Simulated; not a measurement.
Relaxation of YTe

Method: DFT r2SCAN, scalar-relativistic, plane waves, PAW. Settings: 500 eV cutoff, 12×12×12 k-mesh, Gaussian smearing of 0.10 eV, no spin polarisation.

What was changed: relaxed at -3 GPa.

A cell with an odd number of electrons and no spin polarisation is a metal by construction and may be lower with spin.

Command:

```bash
dft run input.yaml --threads 1 --pin off --max-ram 2560MiB --backend cpu --events-out ev --progress --plain --runs-dir out
```

Input:

```yaml
crystal:
  lattice:
    - [0.0, 3.1116191177, 3.1116191177]
    - [3.1116191177, 0.0, 3.1116191177]
    - [3.1116191177, 3.1116191177, 0.0]
  atoms:
    - { symbol: "Y", position: [0.0, 0.0, 0.0] }
    - { symbol: Te, position: [0.5, 0.5, 0.5] }
basis:
  ecutwfc: 500
kpoints:
  mp_grid: { grid: [12, 12, 12] }
hamiltonian:
  xc: r2scan
scf:
  occupations: { method: gaussian, width: 0.1 }
output:
  forces: true
  stress: true
  eigenvalues: true
relax:
  adjacent_minimum: "off"
  f_tol: 0.008
  max_steps: 50
  cell: { stress_tol: 0.08, p_target: -3.0 }
```

F is the free energy. Steps run on the plane waves of an earlier cell, but the last one, and at times one on the way, on a freshly chosen basis, so a repeated geometry can differ a little in energy. The relaxation lowers the enthalpy F + PV at the target pressure, so F itself can rise.

Steps:

```tsv
step	F − F(1) (eV)	largest force component (eV/Å)	V (Å³/atom)	P (GPa)
1	0.0000	0.000	30.127	-1.75
2	0.0378	0.000	31.220	-3.67
3	0.0213	0.000	30.829	-3.03
4	0.0211	0.000	30.829	-3.03
```

Relaxed structure:

```cif
data_structure
_symmetry_space_group_name_H-M 'P 1'
_symmetry_Int_Tables_number 1
_cell_length_a 4.4344
_cell_length_b 4.4344
_cell_length_c 4.4344
_cell_angle_alpha 60.000
_cell_angle_beta 60.000
_cell_angle_gamma 60.000
_cell_volume 61.66
loop_
_atom_site_label
_atom_site_type_symbol
_atom_site_fract_x
_atom_site_fract_y
_atom_site_fract_z
_atom_site_occupancy
Y1 Y 0.00000 0.00000 0.00000 1
Te1 Te 0.50000 0.50000 0.50000 1
```

Symmetry: Fm-3m, No. 225, cubic system. The conventional cell has a = 6.271 Å, b = 6.271 Å, c = 6.271 Å, α = 90.00°, β = 90.00°, γ = 90.00°. Y (site symmetry m-3m) has 6 Te at 3.14 Å as nearest neighbours. Te (site symmetry m-3m) is surrounded by 6 Y at 3.14 Å.

The run converged. Time: 13 s on 1 thread of AMD EPYC 9R45 96-Core Processor (Zen 5) (shared host), peak memory 0.76 GiB.